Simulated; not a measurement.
Crystal: K2Te.

```
Te K
1.0
     0.00000    4.07600    4.07600
     4.07600    0.00000    4.07600
     4.07600    4.07600    0.00000
Te K
1 2
Direct
  0.00000 0.00000 0.00000
  0.75000 0.75000 0.75000
  0.25000 0.25000 0.25000
```

Base run:

```yaml
Program: an electronic-structure code
Functional: PBEsol
Potentials_or_basis: built-in PAW
Cutoff: "420 eV (not typed: the program's choice for these potentials)"
k_mesh: 6 × 6 × 6
Occupations: fermi-dirac, width 0.05 eV
Spin: no spin polarisation
```

Its results: band gap on the k mesh 2.12 eV, indirect (least direct gap 2.17 eV); pressure -0.3 GPa.

Task: The run is repeated on the same cell with these changes: functional from PBEsol to r2SCAN; cutoff from 420 eV (not typed: the program's choice for these potentials) to 500 eV (not typed: the program's choice for these potentials). What comes out?

Result: Band gap on the k mesh 2.62 eV, indirect (least direct gap 2.67 eV); pressure 0.2 GPa.

r2SCAN gives the wider gap, since meta-GGAs in the generalised Kohn-Sham scheme recover part of the derivative discontinuity.

Caveats: spin-orbit coupling is left out, which moves the levels of the heavy elements; the PAW data sets come from PBE, with cores solved anew for the run's functional, which leaves a small shift of forces and pressure.

Wall times with 3 atoms in the input: PBEsol band structure, 6.4 s; r2SCAN band structure, 15 s. They ran on 2 threads of Intel Xeon Platinum 8375C (Ice Lake). The times give a sense of scale, and aren't a controlled comparison. The hosts were shared, and the program was a development build.
